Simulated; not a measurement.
## TlIO$_{3}$ (R3m), symmetry broken, then relaxed

These are results of DFT PBE+D3(BJ), scalar-relativistic, plane waves, PAW, not measurements. Cutoff 420 eV, Γ-centred 6×6×6 k-points, Gaussian smearing of 0.05 eV. Spin–orbit coupling is left out, which can shift energies with elements as heavy as these. No spin polarisation. Energies are free energies at this smearing, counted from the undisturbed cell; pressure is positive in compression.

Zero of the scan (relaxed at this level; it needn't be the usual structure):

```yaml
crystal:
  lattice:
    - [3.27003, 1.88795, 2.75371]
    - [-3.27003, 1.88795, 2.75371]
    - [0.00000, -3.77591, 2.75371]
  atoms:
    - { symbol: Tl, position: [0.00342, 0.00342, 0.00342] }
    - { symbol: I, position: [0.50716, 0.50716, 0.50716] }
    - { symbol: O, position: [0.89770, 0.46471, 0.46471] }
    - { symbol: O, position: [0.46471, 0.89770, 0.46471] }
    - { symbol: O, position: [0.46471, 0.46471, 0.89770] }
```

The atoms are displaced (Å, in the unstrained cell):

| atom | ux | uy | uz |
| --- | --- | --- | --- |
| Tl1 | 0.015 | 0.006 | -0.018 |
| I2 | 0.015 | 0.006 | -0.018 |
| O3 | -0.010 | -0.004 | 0.012 |
| O4 | -0.010 | -0.004 | 0.012 |
| O5 | -0.010 | -0.004 | 0.012 |

Cell and atoms are then relaxed.

Task: Does the relaxation return to the undisturbed structure?

Result: Yes (up to a choice of domain or origin): same space group and volume, and an energy 0.0 meV/atom from it. The disturbance itself cost 4.5 meV/atom. The final space group reads R3m (tolerance 0.05 Å) and the volume changes by 0.09 %.

Final structure:

```
CELL_PARAMETERS angstrom
3.26533 1.88579 2.75602
-3.27011 1.88559 2.76184
-0.00256 -3.77497 2.76139
ATOMIC_POSITIONS crystal
Tl 0.00330 0.00377 0.00365
I 0.50713 0.50744 0.50740
O 0.89790 0.46417 0.46426
O 0.46471 0.89779 0.46465
O 0.46467 0.46452 0.89773
```

The relaxation, step by step (energy from the first step; small jumps at an unchanged geometry come where the plane waves are selected anew for the new cell):

```csv
step,ΔE (meV/atom),largest force component (eV/Å),pressure (GPa)
1,0.0,0.765,-1.23
2,-1.8,0.247,0.76
3,-4.0,0.130,-0.40
4,-4.4,0.024,0.09
5,-4.4,0.004,-0.01
6,-4.5,0.004,0.00
```

Cost: 3 runs of about 2 core-minutes in all, on Intel Xeon 6975P-C (Granite Rapids) (shared hosts).